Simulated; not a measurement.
Write the native input for the program that does the following.

| Item | Value |
| --- | --- |
| Task | single point |
| Functional | LDA |
| Potentials or basis | built-in PAW |
| Cutoff | 420 eV (not typed: the program's choice for these potentials) |
| k mesh | 8 × 8 × 5 |
| Occupations | gaussian, width 0.02 eV |
| Spin | no spin polarisation |

The system is Te2Pd (Merenskyite).

```xyz
3
Lattice="4.0365 0.0000 0.0000 -2.0183 3.4957 0.0000 0.0000 0.0000 5.1262" Properties=species:S:1:pos:R:3 pbc="T T T"
Te    2.0183    1.1652    3.8446
Te    0.0000    2.3305    1.2815
Pd    0.0000    0.0000    0.0000
```

The input as run:

input.yaml

```yaml
crystal:
  lattice:
    - [4.0365, 0.0, 0.0]
    - [-2.01825, 3.4957115424, 0.0]
    - [0.0, 0.0, 5.1262]
  atoms:
    - { symbol: Te, position: [0.6666666667, 0.3333333333, 0.75] }
    - { symbol: Te, position: [0.3333333333, 0.6666666667, 0.25] }
    - { symbol: Pd, position: [0.0, 0.0, 0.0] }
hamiltonian:
  xc: lda
  pseudopotentials: { kind: paw }
kpoints:
  mp_grid: { grid: [8, 8, 5] }
scf:
  occupations: { method: gaussian, width: 0.02 }
output:
  forces: true
  stress: true
  eigenvalues: true
  write_density: true
  write_potential: true
  elf: true
  volumetric_format: npy
```

Potentials or basis: built-in PAW.

Run with:

```sh
$ dft run input.yaml --threads 2 --pin off --max-ram 5632MiB --backend cpu --events-out ev --progress --plain --runs-dir out
```

It gave:

```
Pressure               : 0.3 GPa
Largest force          : 0.561 eV/Å
Band gap on the k mesh : none (metal or under the smearing width)
```

Caveat: the cell's inner coordinates are idealised or old, which leaves forces on the atoms; the PAW data sets come from PBE, with cores solved anew for the run's functional, which leaves a small shift of forces and pressure.

Run time: 6.8 s on 2 threads of Intel(R) Xeon(R) Processor @ 2.50GHz (Skylake/Cascade Lake), with other jobs on the host, peak memory 0.4 GiB.
